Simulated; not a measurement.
## SiHg₂O₄: O-17 NMR of the central transition

Cell: a Materials Project structure (computed, not necessarily an observed phase), atoms as given.

Space group Fddd:1 (No. 70); a = 6.6045, b = 11.2248, c = 11.3716 Å.

| site | Wyckoff | site symmetry | x | y | z |
| --- | --- | --- | --- | --- | --- |
| Si | 8a | 222 | 0.0000 | 0.0000 | 0.0000 |
| Hg | 16f | .2. | 0.7500 | 0.9349 | 0.7500 |
| O | 32h | 1 | 0.6400 | 0.9086 | 0.5804 |

One atom of each set is listed; the run and its k-mesh use a cell of 14 atoms with edges of 7.99, 6.58, 6.51 Å.

Computed with an electronic-structure code: DFT, PBE, plane waves and PAW, scalar-relativistic, 420 eV cutoff, Γ-centred 5×5×5 k-points, Fermi–Dirac smearing 0.02 eV.

O-17 has I = 5/2 and Q = -25.58 mb (Pyykkö 2018); at 9.4 T its Larmor frequency is ν₀ = 54.3 MHz. Only the quadrupole interaction is simulated: positions count from each site's isotropic chemical shift, and J coupling is left out, as are shift anisotropy and dipolar coupling, which fast spinning averages.

Problem. Give C_Q, η, the quadrupolar product P_Q = |C_Q|(1 + η²/3)^½, the second-order isotropic shift and the breadth of the pattern (fast magic-angle spinning) for each O site.

Solution. 

| site | first shell | C_Q (MHz) | η | P_Q (MHz) | δ_QIS (ppm) | breadth (kHz) |
| --- | --- | --- | --- | --- | --- | --- |
| O | 1 Si at 1.66 Å, 1 Hg at 2.08 Å, angle 128°; also 2 Hg at 2.76–2.83 Å | -6.20 | 0.68 | 6.67 | -90.6 | 11.3 |

δ_QIS = −(ν_Q²/30ν₀²)[I(I+1) − 3/4](1 + η²/3) × 10⁶ ppm with ν_Q = 3|C_Q|/[2I(2I−1)]; it falls as 1/B₀² in ppm, and the breadth as 1/B₀ in kHz.

At O V_zz points along the longer of its two bonds, to Hg (within 12°).

Without spin–orbit coupling the gradients at and beside Hg can be off by some per cent, at some sites by more.

Time and hardware: the run behind this (14 atoms in its input) took 40 s of wall time on one thread of Arm Neoverse V1. Launch command: `dft run input.yaml --threads 1 --pin off --max-ram 2560MiB --backend cpu --events-out ev --progress --plain --runs-dir out`. The host was shared, and the program was a development build.
